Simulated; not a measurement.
## Structures of ZrCu: which is lowest?

Plane-wave DFT with scalar-relativistic PAW potentials, cutoff 420 eV, Γ-centred meshes chosen by cell and gap, Gaussian smearing with energies taken to zero width. Every cell was relaxed (cell and atoms) in a run of its own, within the symmetry of its start. Functional: PBEsol.

Relaxed structures (starts from databases or built by putting these elements on another compound's sites):
A. Pm-3m, 2 atoms in the computed cell, a = 3.225 Å; sites (symmetry × multiplicity) Zr m-3m × 1, Cu m-3m × 1; start: database
B. Cmcm, 4 atoms in the computed cell, a = 3.195 Å, b = 10.381 Å, c = 4.078 Å; sites (symmetry × multiplicity) Zr m2m × 4, Cu m2m × 4; start: database
C. P6_3/mmc, 4 atoms in the computed cell, a = 4.237 Å, c = 4.675 Å; sites (symmetry × multiplicity) Cu -3m. × 2, Zr -6m2 × 2; start: built

Problem. Rank them by energy. Could pressure change the order?

Solution.
| structure | group | E − E(lowest) (meV/atom) | V (Å³/atom) | gap on mesh (eV) |
| --- | --- | --- | --- | --- |
| B | Cmcm | 0.0 | 16.91 | 0.00 |
| A | Pm-3m | 30 | 16.77 | 0.00 |
| C | P6_3/mmc | 294 | 18.18 | 0.00 |

B is lowest, 30 meV/atom under A. The two lowest differ in volume by under 3 %, too little for a first-order estimate of what pressure does to that pair (other pairs aren't weighed here); with rigid cells even 3 % in favour of the higher one would need about 10 GPa. Other structures may lie lower than all of these, and vibrations aren't counted.

Timing: 3 timed runs behind this (PBEsol cell relaxation; inputs of 2 to 4 atoms) took 26 to 93 s of wall time each, on 1 to 4 threads of Arm Neoverse V2 or Intel Xeon Platinum 8488C (Sapphire Rapids), where recorded. Launch command of the longest: `dft run input.yaml --threads 4 --pin off --max-ram 9216MiB --backend cpu --events-out ev --progress --plain --runs-dir out`. Some hosts were shared, so the times are rough. The program was a development build.
